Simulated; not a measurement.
# TaP (I4_1md): bands and what follows from them

What do the bands of TaP (I4_1md) imply? The runs give the Fermi surface and transport coefficients.

Method: DFT PBE, scalar-relativistic, plane waves, PAW.

2 further runs of the same task are left out: 2 set aside as unsound or not needed.

**1. The system as given**

The structure is tetragonal, space group I4_1md (No. 109). The conventional cell has a = 3.325 Å, b = 3.325 Å, c = 11.401 Å, α = 90.00°, β = 90.00°, γ = 90.00°. P (site symmetry 2mm) has 6 Ta at 2.53 to 2.54 Å as nearest neighbours. Around Ta (site symmetry 2mm) lie 6 P at 2.53 to 2.54 Å.

Coordinates:

```cif
data_structure
_symmetry_space_group_name_H-M 'I4_1md'
_symmetry_Int_Tables_number 109
_cell_length_a 3.3250
_cell_length_b 3.3250
_cell_length_c 11.4014
_cell_angle_alpha 90.000
_cell_angle_beta 90.000
_cell_angle_gamma 90.000
_cell_volume 126.05
loop_
_atom_site_label
_atom_site_type_symbol
_atom_site_symmetry_multiplicity
_atom_site_Wyckoff_symbol
_atom_site_fract_x
_atom_site_fract_y
_atom_site_fract_z
_atom_site_occupancy
P1 P 4 a 0.00000 0.50000 0.16642 1
Ta1 Ta 4 a 0.50000 0.00000 0.24958 1
```

The cell is the database one, not relaxed. An earlier run on this cell at PBE gave 1.69 GPa at 15.756 Å³/atom (14×14×14 mesh), metallic.

**2. Bands on a fine mesh, Fermi surface**

The input, input.yaml:

```yaml
crystal:
  lattice:
    - [-1.662499313, 1.662499313, 5.700695536]
    - [1.662499313, -1.662499313, 5.700695536]
    - [1.662499313, 1.662499313, -5.700695536]
  atoms:
    - { symbol: P, position: [0.91641757, 0.41641757, 0.5] }
    - { symbol: P, position: [0.16641757, 0.16641757, 0.0] }
    - { symbol: Ta, position: [0.49958442, 0.99958442, 0.5] }
    - { symbol: Ta, position: [0.74958442, 0.74958442, 0.0] }
basis:
  ecutwfc: 420
  ecutrho_ratio: 4
kpoints:
  mp_grid: { grid: [14, 14, 14] }
hamiltonian:
  xc: pbe
scf:
  occupations: { method: gaussian, width: 0.05 }
output:
  forces: true
  stress: true
  eigenvalues: true
  eigenstates:
    nscf_kmesh: { grid: [18, 18, 18] }
    de_dk: true
    e_range: [-2.5, 2.5]
  write_density: true
  write_potential: true
  elf: true
  volumetric_format: npy
```

On the command line:

```console
$ dft run input.yaml --threads 4 --pin off --max-ram 9216MiB --backend cpu --events-out ev --progress --plain --runs-dir out
```

The program printed:

```text
Warning: RAYON_NUM_THREADS=4 ignored (pool sized by the plan → 4); use --threads N
basis.fft_grid_basis auto: the FFT boxes are laid along the combinations [[1, -1, 0], [0, 1, 0], [1, 0, 1]] of the cell's own vectors, 4.702, 6.167 and 3.325 Å long. The dense box has 32×45×24 points. Along the cell's own vectors, as sized, it would have 45×45×45, 2.64 times as many. Of the 8 symmetry operations that the crystal satisfies within crystal.symmetry.tolerance (time reversal apart; of a slab, those that keep its plane) the dense box along the cell's own vectors carries 8, and the one as laid loses 7 of those. basis.fft_grid_basis: typed keeps the cell's own vectors: state it where this run's energies or levels are differenced outside the engine with another run's, or held beside a run that keeps those vectors. Those combinations have planes normal to reciprocal vector 3, as the cell's own vectors have. Each planar average written beside output.write_density, output.write_potential has a row for each plane of the box: 24. The volumetric files lie along those combinations, not along the cell's own vectors: a cube or XSF file states them, and fields.json those of NumPy files.
Engine: dft, x86_64-unknown-linux-gnu
Pseudopotentials: kind: paw
Pseudopotential: P, paw, valence charge 5, recommended cutoff 420 eV (normal), P.paw
Pseudopotential: Ta, paw, valence charge 13, recommended cutoff 420 eV (normal), Ta.paw
Functional definition: PBE
  parameter kappa = 0.804
  parameter beta = 0.06672455060314922
  exchange = pbe_x(kappa = kappa, mu = beta*pi^2/3)
  correlation = pbe_c(beta = beta)
Crystal: 4 atoms, lattice volume = 63.025 Å³
Basis set: ecut = 420 eV, 1215 PW (Γ), FFT grids on a1−a2, a2, a1+a3, exchange–correlation on 64×90×48 points (8 copies of the dense FFT grid, shifted against one another)
Bands: 22, of which v1, the nominal top of the filled ones, is band 18 counted from 1 (17 counted from 0)
Symmetry: 8 space group operations
Space group: I41md (ITA 109), of the structure as read, at distance tolerance 4.0e-5 Å
k-points: 244 of 2744 (time reversal used)
Non-local potential: P, projectors of the file, l = 0: 2, l = 1: 2, l = 2: 2
Non-local potential: Ta, projectors of the file, l = 0: 3, l = 1: 2, l = 2: 2, l = 3: 1
PAW form: soft (Blöchl's): semilocal exchange-correlation on the pseudo side does not see the compensation charge
PAW one-centre angular grid: P, 110 points (default); XC on 64 Gauss nodes
PAW one-centre angular grid: Ta, 590 points (default); XC on 64 Gauss nodes
Initial density: superposition of atomic densities (neutral atoms: chi_scale 0, normalization atom), corrected by the library's trained network
Initial wavefunctions: pseudopotential atomic-orbital guess
Functional: x = pbe(κ = 0.804, μ = 0.2195149727645171), c = pbe(β = 0.06672455060314922)
SCF iter   1: F=—  HF=-21379.710354 eV  |F-HF|=—  |Δ(HF+E_count)|=         —  Δρ=8.10e-3  dr2=3.53e-2  ethr=1.77e-3  ⟨swp⟩=6.0  Hψ=27520  notcnv=0
preconditioner: auto → Kerker (q_TF=auto, 2.485 Å⁻¹)  [metal: Δε(μ)=0.016 eV  Ē_g=7.235 eV  σ=0.050 eV  W_gap=0.18  n_scr=12 (ndim 8)  ℏωp=20.9 eV  f_vac=0.000  D(μ)=0.35/eV (n_scr^D=0)]
SCF iter   2: F=—  HF=-21379.706829 eV  |F-HF|=—  |Δ(HF+E_count)|=   3.52e-3  Δρ=4.31e-3  dr2=7.85e-3  ethr=9.80e-5  ⟨swp⟩=1.1  Hψ=7361  notcnv=0
SCF iter   3: F=—  HF=-21379.706832 eV  |F-HF|=—  |Δ(HF+E_count)|=   3.59e-6  Δρ=9.04e-4  dr2=3.71e-4  ethr=2.18e-5  ⟨swp⟩=2.0  Hψ=7105  notcnv=0
SCF iter   4: F=—  HF=-21379.706839 eV  |F-HF|=—  |Δ(HF+E_count)|=   6.25e-6  Δρ=1.26e-4  dr2=1.16e-5  ethr=1.03e-6  ⟨swp⟩=2.2  Hψ=7646  notcnv=0
SCF iter   5: F=—  HF=-21379.706835 eV  |F-HF|=—  |Δ(HF+E_count)|=   3.29e-6  Δρ=2.22e-5  dr2=2.83e-7  ethr=3.21e-8  ⟨swp⟩=2.0  Hψ=7696  notcnv=0
SCF iter   6: F=—  HF=-21379.706835 eV  |F-HF|=—  |Δ(HF+E_count)|=   2.31e-8  Δρ=3.75e-6  dr2=8.81e-9  ethr=7.87e-10  ⟨swp⟩=2.1  Hψ=8067  notcnv=0
SCF iter   7: F=—  HF=-21379.706835 eV  |F-HF|=—  |Δ(HF+E_count)|=   4.25e-9  Δρ=7.65e-7  dr2=3.64e-10  ethr=2.45e-11  ⟨swp⟩=2.1  Hψ=7882  notcnv=0
SCF iter   8: F=—  HF=-21379.706835 eV  |F-HF|=—  |Δ(HF+E_count)|=  1.64e-10  Δρ=1.15e-7  dr2=1.03e-11  ethr=1.01e-12  ⟨swp⟩=2.0  Hψ=7857  notcnv=0
SCF iter   9: F=-21379.706835 eV  HF=-21379.706835 eV  |F-HF|=1.09e-11  |Δ(HF+E_count)|=  1.09e-11  Δρ=2.78e-8  dr2=5.53e-13  ethr=1.00e-12  ⟨swp⟩=5.1  Hψ=22155  notcnv=0
the search or the solves at the SCF's close seem to have found levels that the self-consistency loop had missed (the run counts 1). By its estimate they hold under 1e-12 electrons; where the run keeps them, the occupations were computed again with them
SCF 1 converged in 9 iterations: F = -21379.706835 eV  dr2 = 5.53e-13
NSCF: frozen V_eff on 480 k-points
SCF converged after 9 iterations
Free energy (F): -21379.706835 eV
Harris-Foulkes:  -21379.706835 eV  (|F-HF|=1.09e-11)
Internal energy: -21379.706348 eV  (E = F + TS)
E sigma→0 (E₀):  -21379.706592 eV
Entropy (-TS):   -0.000488 eV (-0.122 meV/atom)
Fermi energy:    16.034895 eV
--- Per-component energies (eV) ---
  E_band       = -210.158171
  E_kinetic    = 880.274428
  E_local      = -1407.405523  (includes V_loc(G=0)·N_el)
  E_nonlocal   = 96.320765
  E_hartree    = 499.267934
  E_xc         = -564.416686
  E_vxc        = -535.695959  (∫ρ·V_xc dr)
  E_paw        = -17932.575116  (= ΣΔE_a)
  E_vpaw       = -242.188057  (= ΣTr[D̂ρ^β])
  E_aug_tail   = 0.000315  (compensation charges beyond the density's cutoff)
  E_ewald      = -2951.172464
  E_smearing   = -0.000488  (= −TS)
  E_closure    = 0.000000  (closes the sum)
  Σ components = -21379.706835   (vs F -21379.706835, Δ=0.00e0)
--- Forces (eV/Å), atoms counted from 1 ---
  atom   1  P      0.00000000     0.00000000     0.01006158
  atom   2  P     -0.00000000     0.00000000     0.01006158
  atom   3  Ta     0.00000000    -0.00000000    -0.01006156
  atom   4  Ta    -0.00000000     0.00000000    -0.01006156
  max |Σ_I F_I| component: 3.44e-8 eV/Å
--- Stress (GPa, compression-positive) ---
        1.930237       0.000000      -0.000000
        0.000000       1.930237       0.000000
       -0.000000       0.000000       1.199325
  P = ⅓ Tr σ = 1.6866 GPa (16.866 kbar)
--- Band table (eV; the first three rows and the last of 244) ---
  k-point 0: bands = ["-51.9822", "-51.9666", "-18.6792", "-18.5306", "-18.5306", "-18.3896", "-18.3896", "-18.3505", "2.3245", "5.1075", "8.9816", "12.6481", "13.4938", "13.4938", "13.5381", "14.0492", "14.3971", "14.3971", "17.0882", "18.0347", "18.6123", "19.2007"]
  k-point 1: bands = ["-51.9813", "-51.9661", "-18.6736", "-18.5424", "-18.5395", "-18.4020", "-18.3986", "-18.3491", "2.4775", "5.1703", "9.0594", "12.3972", "13.2729", "13.4245", "13.4318", "13.8465", "14.4496", "14.6330", "16.8121", "17.5989", "18.7810", "18.8322"]
  k-point 2: bands = ["-51.9788", "-51.9648", "-18.6596", "-18.5747", "-18.5625", "-18.4329", "-18.4233", "-18.3493", "2.9139", "5.3200", "9.3375", "11.7868", "12.6180", "12.8290", "12.9723", "14.0280", "14.8719", "15.0024", "16.4011", "16.7303", "18.4616", "19.2234"]
  k-point 243: bands = ["-51.9745", "-51.9745", "-18.5366", "-18.5366", "-18.5173", "-18.5173", "-18.3834", "-18.3834", "3.4213", "3.4213", "11.4253", "11.4253", "12.9955", "12.9955", "13.0322", "13.0322", "15.1191", "15.1191", "17.5247", "17.5247", "18.8242", "18.8242"]
--- Fermi surface from the table of eigenstates, both spin states counted (twice the sheets' area in a run without spin) ---
  How far the three rows differ hints at the mesh's error and does not bound it.
  reading                E - E_F (eV)   area (Å⁻²)  resistivity times mean free path along x, y, z (Ω·m²), under one mean free path over the surface
  by tetrahedra                0.0198        0.801  2.8820e-14  2.8820e-14  1.0806e-13
  by the states' slopes  not read: the table lacks a row of a band that the level cuts (widen output.eigenstates.e_range, raise output.eigenstates.top_band)
  on every second point  not read: on its mesh, or on one of the eight of every second point, the electrons fill whole bands (an insulator's do; a metal wants a denser output.eigenstates.nscf_kmesh)
```

Run time: 39 s. Hardware: 4 threads of AMD EPYC (Zen 3), shared host; peak memory 0.81 GiB.

This gives: volume 15.756 Å³/atom, pressure 1.69 GPa, a metal on this mesh.

Bands that cross the Fermi level on the 18×18×18 mesh (edges cut at 2.5 eV from it):

| spin | band | lowest (eV) | highest (eV) |
| --- | --- | --- | --- |
| both | 18 | -1.64 | 0.12 |
| both | 19 | -0.02 | 2.47 |

The maps below are laid out on this run's own conventional cell (a, b, c = 3.325, 3.325, 11.401 Å).

Density in a lattice plane of the grid's cell (edges 3.32 and 11.40 Å, at 0.000 of the third edge), which holds P and Ta.

Values in e/Å³, 12 rows by 6 columns:
```
0.21 0.42 0.63 0.04 0.63 0.42
0.85 0.52 0.51 0.60 0.51 0.52
3.29 3.60 0.41 0.22 0.41 3.60
0.89 0.44 0.23 0.21 0.23 0.43
0.17 0.21 0.43 0.82 0.43 0.21
0.21 0.42 3.64 3.08 3.64 0.42
0.18 0.20 0.41 0.86 0.42 0.20
0.08 0.10 0.14 0.17 0.14 0.10
0.44 0.39 0.26 0.21 0.26 0.39
0.04 0.61 0.38 0.18 0.38 0.61
0.60 0.39 0.15 0.08 0.15 0.39
0.22 0.25 0.36 0.44 0.36 0.25
```
Columns run along the first of these edges and rows up along the second, over one cell in 6 and 12 even steps from the bottom left corner. Atoms in the plane (fractional): P at (0.50, 0.92), P at (0.00, 0.17), Ta at (0.50, 0.50), Ta at (0.00, 0.75).

ELF in the same plane.

Values, 12 rows by 6 columns:
```
0.24 0.64 0.46 0.02 0.45 0.64
0.33 0.24 0.68 0.84 0.68 0.24
0.01 0.69 0.18 0.33 0.18 0.69
0.41 0.20 0.20 0.24 0.20 0.20
0.60 0.40 0.21 0.31 0.21 0.40
0.37 0.19 0.69 0.00 0.69 0.19
0.22 0.16 0.19 0.39 0.19 0.17
0.05 0.11 0.39 0.59 0.39 0.11
0.63 0.70 0.55 0.37 0.55 0.70
0.02 0.47 0.66 0.23 0.66 0.47
0.84 0.68 0.21 0.05 0.21 0.68
0.34 0.42 0.63 0.64 0.63 0.42
```
Columns run along the first of these edges and rows up along the second, over one cell in 6 and 12 even steps from the bottom left corner. Atoms in the plane (fractional): P at (0.50, 0.92), P at (0.00, 0.17), Ta at (0.50, 0.50), Ta at (0.00, 0.75).

Both are smooth fields of the valence electrons: close to the nuclei they are not physical.

The highest ELF values outside the cores: 0.85 beside P, off the lines to its neighbours, 0.9 Å from P; 0.60 between the atoms, 1.9 Å from Ta.

**3. States of the whole zone by energy, transport at constant relaxation time**

input.yaml: that of step 2 with these lines changed.

```diff
@@ -23,9 +23,2 @@
   eigenvalues: true
-  eigenstates:
-    nscf_kmesh: { grid: [18, 18, 18] }
-    de_dk: true
-    e_range: [-2.5, 2.5]
-  write_density: true
-  write_potential: true
-  elf: true
-  volumetric_format: npy
+  states_by_energy: { minimum_broadening: 0.05 }
```

On the command line:

```console
$ dft run input.yaml --threads 4 --pin off --max-ram 9216MiB --backend cpu --events-out ev --progress --plain --runs-dir out
```

The program printed:

```text
Warning: RAYON_NUM_THREADS=4 ignored (pool sized by the plan → 4); use --threads N
basis.fft_grid_basis auto: the FFT boxes are laid along the combinations [[1, 0, 1], [0, 1, 1], [0, 0, 1]] of the cell's own vectors, 3.325, 3.325 and 6.167 Å long. The dense box has 24×24×45 points. Along the cell's own vectors, as sized, it would have 45×45×45, 3.52 times as many. Of the 8 symmetry operations that the crystal satisfies within crystal.symmetry.tolerance (time reversal apart; of a slab, those that keep its plane) the dense box along the cell's own vectors carries 8, and the one as laid loses 6 of those. basis.fft_grid_basis: typed keeps the cell's own vectors: state it where this run's energies or levels are differenced outside the engine with another run's, or held beside a run that keeps those vectors.
[... 9 set-up lines as earlier in the session ...]
Crystal: 4 atoms, lattice volume = 63.025 Å³
Basis set: ecut = 420 eV, 1215 PW (Γ), FFT grids on a1+a3, a2+a3, a3, exchange–correlation on 48×48×90 points (8 copies of the dense FFT grid, shifted against one another)
Bands: 22, of which v1, the nominal top of the filled ones, is band 18 counted from 1 (17 counted from 0)
[... 2 set-up lines as earlier in the session ...]
k-points: 244 of 2744 (time reversal used)
[... 8 set-up lines as earlier in the session ...]
SCF iter   1: F=—  HF=-21379.710352 eV  |F-HF|=—  |Δ(HF+E_count)|=         —  Δρ=8.10e-3  dr2=3.53e-2  ethr=1.77e-3  ⟨swp⟩=6.0  Hψ=27563  notcnv=0
preconditioner: auto → Kerker (q_TF=auto, 2.485 Å⁻¹)  [metal: Δε(μ)=0.016 eV  Ē_g=7.235 eV  σ=0.050 eV  W_gap=0.18  n_scr=12 (ndim 8)  ℏωp=20.9 eV  f_vac=0.000  D(μ)=0.35/eV (n_scr^D=0)]
SCF iter   2: F=—  HF=-21379.706828 eV  |F-HF|=—  |Δ(HF+E_count)|=   3.52e-3  Δρ=4.31e-3  dr2=7.85e-3  ethr=9.80e-5  ⟨swp⟩=1.1  Hψ=7362  notcnv=0
SCF iter   3: F=—  HF=-21379.706832 eV  |F-HF|=—  |Δ(HF+E_count)|=   3.46e-6  Δρ=9.03e-4  dr2=3.71e-4  ethr=2.18e-5  ⟨swp⟩=2.1  Hψ=7118  notcnv=0
SCF iter   4: F=—  HF=-21379.706838 eV  |F-HF|=—  |Δ(HF+E_count)|=   6.43e-6  Δρ=1.26e-4  dr2=1.15e-5  ethr=1.03e-6  ⟨swp⟩=2.3  Hψ=7682  notcnv=0
SCF iter   5: F=—  HF=-21379.706835 eV  |F-HF|=—  |Δ(HF+E_count)|=   2.85e-6  Δρ=2.21e-5  dr2=2.80e-7  ethr=3.20e-8  ⟨swp⟩=2.0  Hψ=7692  notcnv=0
SCF iter   6: F=-21379.706835 eV  HF=-21379.706835 eV  |F-HF|=2.33e-9  |Δ(HF+E_count)|=   5.63e-8  Δρ=3.77e-6  dr2=8.84e-9  ethr=2.78e-10  ⟨swp⟩=5.2  Hψ=23660  notcnv=0
SCF 1 converged in 6 iterations: F = -21379.706835 eV  dr2 = 8.84e-9
NSCF: frozen V_eff on 8 k-points
SCF converged after 6 iterations
Free energy (F): -21379.706835 eV
Harris-Foulkes:  -21379.706835 eV  (|F-HF|=2.33e-9)
Internal energy: -21379.706348 eV  (E = F + TS)
E sigma→0 (E₀):  -21379.706592 eV
Entropy (-TS):   -0.000488 eV (-0.122 meV/atom)
Fermi energy:    16.034873 eV
--- Per-component energies (eV) ---
  E_band       = -210.159052
  E_kinetic    = 880.274860
  E_local      = -1407.406714  (includes V_loc(G=0)·N_el)
  E_nonlocal   = 96.320873
  E_hartree    = 499.268742
  E_xc         = -564.416747
  E_vxc        = -535.696027  (∫ρ·V_xc dr)
  E_paw        = -17932.575212  (= ΣΔE_a)
  E_vpaw       = -242.188079  (= ΣTr[D̂ρ^β])
  E_aug_tail   = 0.000315  (compensation charges beyond the density's cutoff)
  E_ewald      = -2951.172464
  E_smearing   = -0.000488  (= −TS)
  E_closure    = -0.000000  (closes the sum)
  Σ components = -21379.706835   (vs F -21379.706835, Δ=0.00e0)
--- Forces (eV/Å), atoms counted from 1 ---
  atom   1  P      0.00000000     0.00000000     0.01005965
  atom   2  P     -0.00000000     0.00000000     0.01005965
  atom   3  Ta     0.00000000     0.00000000    -0.01005554
  atom   4  Ta    -0.00000000    -0.00000000    -0.01005554
  max |Σ_I F_I| component: 8.22e-6 eV/Å
--- Stress (GPa, compression-positive) ---
        1.930183       0.000000      -0.000000
        0.000000       1.930183       0.000000
       -0.000000       0.000000       1.199197
  P = ⅓ Tr σ = 1.6865 GPa (16.865 kbar)
--- Band table (eV; the first three rows and the last of 244) ---
  k-point 0: bands = ["-51.9823", "-51.9667", "-18.6792", "-18.5306", "-18.5306", "-18.3896", "-18.3896", "-18.3505", "2.3245", "5.1075", "8.9816", "12.6481", "13.4938", "13.4938", "13.5381", "14.0492", "14.3971", "14.3971", "17.0882", "18.0347", "18.6123", "19.2007"]
  k-point 1: bands = ["-51.9814", "-51.9662", "-18.6736", "-18.5425", "-18.5396", "-18.4021", "-18.3986", "-18.3491", "2.4775", "5.1703", "9.0594", "12.3972", "13.2728", "13.4245", "13.4318", "13.8465", "14.4496", "14.6330", "16.8121", "17.5989", "18.7810", "18.8322"]
  k-point 2: bands = ["-51.9788", "-51.9648", "-18.6596", "-18.5747", "-18.5625", "-18.4329", "-18.4233", "-18.3494", "2.9139", "5.3200", "9.3375", "11.7867", "12.6180", "12.8290", "12.9723", "14.0280", "14.8719", "15.0023", "16.4011", "16.7302", "18.4616", "19.2234"]
  k-point 243: bands = ["-51.9745", "-51.9745", "-18.5366", "-18.5366", "-18.5174", "-18.5174", "-18.3834", "-18.3834", "3.4213", "3.4213", "11.4253", "11.4253", "12.9955", "12.9955", "13.0321", "13.0321", "15.1191", "15.1191", "17.5247", "17.5247", "18.8241", "18.8241"]
```

It took 6 min on 4 threads of AMD EPYC (Zen 3), shared host; peak memory 1.6 GiB.

Result: volume 15.756 Å³/atom, pressure 1.69 GPa, metallic.

A script then sums the file of states by energy over Fermi windows, for rigid-band transport at a constant relaxation time τ. Negative carriers are holes, and the chemical potential counts from the run's Fermi level:

| T (K) | electrons added (10¹⁹ cm⁻³) | chemical potential (eV) | σ/τ xx (10²⁰/Ω m s) | Seebeck xx (μV/K) | Seebeck zz (μV/K) | Lorenz xx (10⁻⁸ V²/K²) |
| --- | --- | --- | --- | --- | --- | --- |
| 600 | 0 | -0.011 | 0.529 | -13 | -12 | 4.75 |
| 600 | 1 | -0.008 | 0.53 | -16 | -16 | 4.74 |
| 600 | -1 | -0.014 | 0.528 | -10 | -7 | 4.75 |
| 600 | 10 | 0.018 | 0.557 | -42 | -51 | 4.50 |
| 600 | -10 | -0.041 | 0.537 | 19 | 28 | 4.55 |
| 600 | 100 | 0.160 | 1.18 | -77 | -94 | 2.40 |
| 600 | -100 | -0.220 | 1.12 | 52 | 51 | 2.24 |
| 900 | 0 | -0.022 | 0.709 | -13 | -22 | 5.09 |
| 900 | 1 | -0.020 | 0.709 | -14 | -25 | 5.09 |
| 900 | -1 | -0.024 | 0.708 | -11 | -20 | 5.09 |
| 900 | 10 | -0.002 | 0.72 | -30 | -44 | 5.03 |
| 900 | -10 | -0.042 | 0.711 | 5 | -1 | 5.00 |
| 900 | 100 | 0.130 | 1.12 | -88 | -113 | 2.95 |
| 900 | -100 | -0.199 | 1.07 | 61 | 63 | 2.69 |

**4. Summary of results**

```
                               quantity                                                  value
       Fermi-surface area, spins summed                                               0.80 Å⁻²
resistivity × mean free path, xx and zz                             28.82, 108.06 × 10⁻¹⁵ Ω m²
                  largest S²σ/τ along x  at 900 K with 100 × 10¹⁹ cm⁻³ electrons, S = -88 μV/K
```

In words: On the fine mesh the Fermi surface has sheets from 2 bands. The area isn't converged in the mesh. Among the cases computed, S²σ/τ along x is largest at 900 K for electron doping of 100 × 10¹⁹ cm⁻³. That is the edge of the range tried, not a located peak. Spin–orbit coupling is left out, though the cell holds Ta; in elements this heavy it can shift levels and gaps by tenths of an eV.
